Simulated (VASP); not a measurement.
## VASP 6.6.1 run: Cu₃N

INCAR

```
IBRION = -1
LCHARG = .FALSE.
SIGMA = 0.05
LASPH = .TRUE.
NELM = 99
GGA = PE
ENCUT = 520
EDIFF = 1E-9
ISMEAR = 1
ISIF = 2
NSW = 0
PREC = Accurate
NBANDS = 27
LREAL = .FALSE.
LWAVE = .FALSE.
```

KPOINTS

```
KPOINTS created by Atomic Simulation Environment
0
Gamma
6 6 6
0 0 0
```

POSCAR

```
Cu N
 1.0000000000000000
     3.9822490188000002    0.0000000000000000    0.0000000000000000
     0.0000000000000000    3.7893700817000000    0.0000000000000000
     0.0000000000000000    0.0000000000000000    3.7893700817000000
 Cu  N
   3   1
Cartesian
  1.9911245094000001  0.0000000000000000  0.0000000000000000
  0.0000000000000000  1.8946850408500000  0.0000000000000000
  0.0000000000000000  0.0000000000000000  1.8946850408500000
  0.0000000000000000  0.0000000000000000  0.0000000000000000
```

The recommended PBE PAW datasets give the neutral cell 38 valence electrons.

Command

```
mpirun -np 1 vasp_std
```

Problem. How does this run end, and what does it give?

Solution. It converged. Results: gap between bands v and c on the k mesh 0.28 eV; least direct gap on the k mesh 0.72 eV; pressure -1.1 GPa. Band v is the last that the valence electrons fill when counted band by band, and c is the next.

OSZICAR

```
N       E                     dE             d eps       ncg     rms          rms(c)
DAV:   1     0.294085607734E+03    0.29409E+03   -0.17462E+04  2184   0.221E+03
DAV:   2     0.130351808975E+02   -0.28105E+03   -0.26804E+03  2181   0.364E+02
DAV:   3    -0.214356098096E+02   -0.34471E+02   -0.33071E+02  2879   0.156E+02
DAV:   4    -0.228407172068E+02   -0.14051E+01   -0.13888E+01  3017   0.343E+01
DAV:   5    -0.228558799246E+02   -0.15163E-01   -0.15156E-01  2895   0.342E+00    0.156E+01
DAV:   6    -0.207379338837E+02    0.21179E+01   -0.36084E+01  2921   0.132E+02    0.103E+01
DAV:   7    -0.183277350125E+02    0.24102E+01   -0.94476E+00  2643   0.761E+01    0.256E+00
DAV:   8    -0.183563390142E+02   -0.28604E-01   -0.77665E-01  2932   0.103E+01    0.144E+00
DAV:   9    -0.183424439731E+02    0.13895E-01   -0.81446E-02  2985   0.145E+01    0.894E-01
DAV:  10    -0.183305876650E+02    0.11856E-01   -0.26761E-02  2704   0.991E+00    0.225E-01
DAV:  11    -0.183305988526E+02   -0.11188E-04   -0.91247E-03  3455   0.192E+00    0.115E-01
DAV:  12    -0.183304651285E+02    0.13372E-03   -0.15698E-03  3041   0.744E-01    0.530E-02
DAV:  13    -0.183304394489E+02    0.25680E-04   -0.21216E-04  3728   0.275E-01    0.149E-02
DAV:  14    -0.183304385244E+02    0.92445E-06   -0.35792E-05  3248   0.106E-01    0.552E-03
DAV:  15    -0.183304395885E+02   -0.10640E-05   -0.45471E-06  3140   0.674E-02    0.409E-03
DAV:  16    -0.183304393554E+02    0.23302E-06   -0.19968E-06  2825   0.478E-02    0.119E-03
DAV:  17    -0.183304393944E+02   -0.38979E-07   -0.16231E-07  3016   0.107E-02    0.429E-04
DAV:  18    -0.183304394027E+02   -0.83328E-08   -0.25879E-08  2817   0.285E-03    0.944E-05
DAV:  19    -0.183304394040E+02   -0.12460E-08   -0.15459E-09  1746   0.570E-04    0.302E-05
DAV:  20    -0.183304394025E+02    0.14888E-08   -0.19158E-10  1287   0.250E-04    0.159E-05
DAV:  21    -0.183304394026E+02   -0.11369E-09   -0.65170E-11  1209   0.143E-04
   1 F= -.18330439E+02 E0= -.18330453E+02  d E =0.418880E-04
```

Standard output (part)

```
POSCAR found type information on POSCAR CuN
 POSCAR found :  2 types and       4 ions
 LDA part: xc-table for (Slater+PW92), standard interpolation
 POSCAR, INCAR and KPOINTS ok, starting setup
 WAVECAR not read
 entering main loop
```

On sound settings PBE gives a gap of 0.28 eV on its mesh and a pressure of -1.1 GPa for the intended cell.

Time and hardware: the VASP run behind this (4 atoms in its input) took 68 s on one MPI rank of Intel Xeon Platinum 8488C. The host was shared, so the time is rough.
